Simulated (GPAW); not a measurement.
CdO2:

```
CELL_PARAMETERS angstrom
3.47623 0.00000 0.00000
-1.73811 3.01050 0.00000
0.00000 0.00000 4.14808
ATOMIC_POSITIONS crystal
Cd 0.00000 0.00000 0.00000
O 0.33333 0.66667 0.24422
O 0.66667 0.33333 0.75578
```

The cell comes from a database or a generator and needn't be the stable form of this composition.

```yaml
Program: GPAW 26.7.0
Task: relaxation of cell and atoms
Functional: PBEsol
Potentials_or_basis: PAW data sets generated in the run's folder for this functional
Cutoff: 800 eV
Basis: pw
k_mesh: 6 × 6 × 4
Occupations: fermi-dirac, width 0.05 eV
Spin: no spin polarisation
```

At the start: pressure -11.1 GPa; volume 14.47 Å³/atom.

Question: How do energy, volume and symmetry change on relaxing?

Answer: Over 14 steps the energy falls by 109.0 meV/atom and the volume is 11.63 Å³/atom (-19.6 %); space group P-3m1 (No. 164, to 0.05 Å).

The path:
```tsv
step	energy change (eV)	largest force (eV/Å)	pressure (GPa)	volume (Å³)
1	0.0000	0.3301	-11.14	43.41
2	-0.0439	0.2449	-10.04	42.79
3	-0.1715	0.4878	1.39	38.48
4	-0.1806	0.3352	-1.24	39.14
5	-0.1860	0.3118	-1.61	39.12
6	-0.2594	0.4585	-6.21	37.00
7	-0.2844	0.1348	-3.78	36.89
8	-0.3013	0.0528	-0.67	35.75
9	-0.3038	0.0776	0.45	35.24
10	-0.3061	0.0757	0.81	35.08
11	-0.3183	0.0507	1.81	34.53
12	-0.3249	0.0158	1.28	34.55
13	-0.3269	0.0018	0.30	34.81
14	-0.3271	0.0012	0.04	34.89
```

Final structure:
```cif
data_structure
_symmetry_space_group_name_H-M 'P 1'
_symmetry_Int_Tables_number 1
_cell_length_a 3.3453
_cell_length_b 3.3453
_cell_length_c 3.6004
_cell_angle_alpha 90.000
_cell_angle_beta 90.000
_cell_angle_gamma 120.000
_cell_volume 34.89
loop_
_atom_site_label
_atom_site_type_symbol
_atom_site_fract_x
_atom_site_fract_y
_atom_site_fract_z
_atom_site_occupancy
Cd1 Cd 0.00000 0.00000 0.00000 1
O1 O 0.33333 0.66667 0.28172 1
O2 O 0.66667 0.33333 0.71828 1
```

Caveat: the k mesh is coarse (spacing up to 0.38 Å⁻¹), so the values aren't converged; the real-space grid changes only in steps as the cell moves; the volume moved by over 15 % at a fixed basis, so the end points are rough.

Time and hardware: the PBEsol cell relaxation behind this (3 atoms in its input) took 4.6 min on one thread of Arm Neoverse V1. The host was shared with other jobs.
